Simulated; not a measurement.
## From band curvature to drive current

Plane-wave DFT, r2SCAN, scalar-relativistic PAW potentials, cutoff 500 eV, no spin-orbit coupling; no spin polarisation. Relaxed crystals whose conduction band edge is a single valley at Γ; masses by central differences along the Cartesian axes of the standard setting. A star marks a structure that wasn't matched here to a measured phase, so it may never have been made and needn't be stable; unstarred phases aren't always the most stable ones.

| crystal | gap (eV) | gap kind | m_x | m_y | m_z (mₑ) |
| --- | --- | --- | --- | --- | --- |
| GaAs (F-43m) | 0.96 | direct | 0.052 | 0.052 | 0.052 |
| AlGaAs₂ (R3m)* | 1.34 | direct | 0.0783 | 0.0783 | 0.129 |
| ZnSe (F-43m) | 1.87 | direct | 0.124 | 0.124 | 0.124 |
| ZnO (P6_3mc) | 1.24 | direct | 0.191 | 0.191 | 0.189 |

Take a film 7 nm thick, normal along z, current along x, at 300 K. Work out the injection velocity, the density-of-states capacitance and the confinement shift.

For a non-degenerate gas v_T = √(2k_BT/πm_x) = 5.38×10⁶ cm/s ÷ √(m_x/mₑ); one valley with both spins has C_Q = e²√(m_x m_y)/πħ² = 66.9 μF/cm² × √(m_x m_y)/mₑ; hard walls lift the first subband by ħ²π²/(2m_z t²) = 376 meV nm² ÷ (t² m_z/mₑ).
| crystal | v_T (10⁷ cm/s) | C_Q (μF/cm²) | shift (meV) |
| --- | --- | --- | --- |
| GaAs (F-43m) | 2.36 | 3.5 | 148 |
| AlGaAs₂ (R3m)* | 1.92 | 5.2 | 59 |
| ZnSe (F-43m) | 1.53 | 8.3 | 62 |
| ZnO (P6_3mc) | 1.23 | 12.8 | 41 |

With a gate oxide of 1 nm equivalent thickness (3.45 μF/cm²), which gives the most current per gate overdrive in the ballistic limit?

The gate capacitance is the series value C_G = 1/(1/C_ox + 1/C_Q), and the current goes as C_G v_T: GaAs (F-43m) 1.00, AlGaAs₂ (R3m)* 0.98, ZnSe (F-43m) 0.91, ZnO (P6_3mc) 0.82 (relative). For an isotropic mass C_G v_T peaks where C_Q = C_ox, at about 0.05 mₑ. This measure doesn't part those within 10 % of the top value: GaAs (F-43m), AlGaAs₂ (R3m)*, ZnSe (F-43m). C_Q is the degenerate value and v_T the non-degenerate one; at high drain bias only forward-going states fill, which halves C_Q, while degeneracy raises the velocity, so values within about 10 % of each other aren't ranked. Scattering and the charge centroid are left out, and so are side valleys, which confinement lifts less and can make the lowest. Semilocal functionals give gaps too small and so, as a rule, masses too light.

Cost: about 7 core-minutes for the runs cited, on Intel Xeon Platinum 8488C (Sapphire Rapids), Intel Xeon 6975P-C (Granite Rapids), Arm Neoverse V1 and other processors (shared hosts).